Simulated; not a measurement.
Runs of the program on Ti2Cd. The structure is tetragonal, space group I4/mmm (No. 139). The conventional cell has a = 2.865 Å, b = 2.865 Å, c = 13.420 Å, α = 90.00°, β = 90.00°, γ = 90.00°. Around Cd (site symmetry 4/mmm) lie 4 Cd at 2.87 Å and 8 Ti at 3.11 Å. Ti (site symmetry 4mm) is surrounded by 8 Ti at 2.84 to 2.87 Å and 4 Cd at 3.11 Å.

```csv
level,cutoff (eV),gap on the mesh (eV),pressure (GPa),relaxed volume (Å³/atom)
PBEsol,420,none,0.0,(b)
RPBE,420,none,0.0,19.12
r2SCAN,500,none,0.0,(a)
BLYP,420,none,0.0,19.29
revPBE,420,none,0.0,18.94
```

Alike in all rows: task relaxation of cell and atoms; potentials or basis built-in PAW; no spin polarisation; cell relaxed; k mesh 13 × 13 × 13; smearing fermi-dirac 0.05 eV.

Question: Fill in the values left out.

Answer: (a) 18.17; (b) 17.61.

Caveats: the plane-wave basis is chosen anew once the cell has moved, so the energies of steps on either side of that aren't comparable; the PAW data sets come from PBE, with cores solved anew for the run's functional, which leaves a small shift of forces and pressure.

A k mesh can miss the band edges, and the runs leave out spin-orbit coupling on Cd.

A gap of «none» marks a metal or a gap under the smearing width.

Wall-clock times with 3 atoms in the input: RPBE cell relaxation, 32 s; BLYP cell relaxation, 40 s; PBEsol cell relaxation, 40 s; revPBE cell relaxation, 41 s; r2SCAN cell relaxation, 97 s. They ran on 2 threads of Arm Neoverse V2. The times give a sense of scale, and aren't a controlled comparison. The hosts were shared, and the program was a development build.
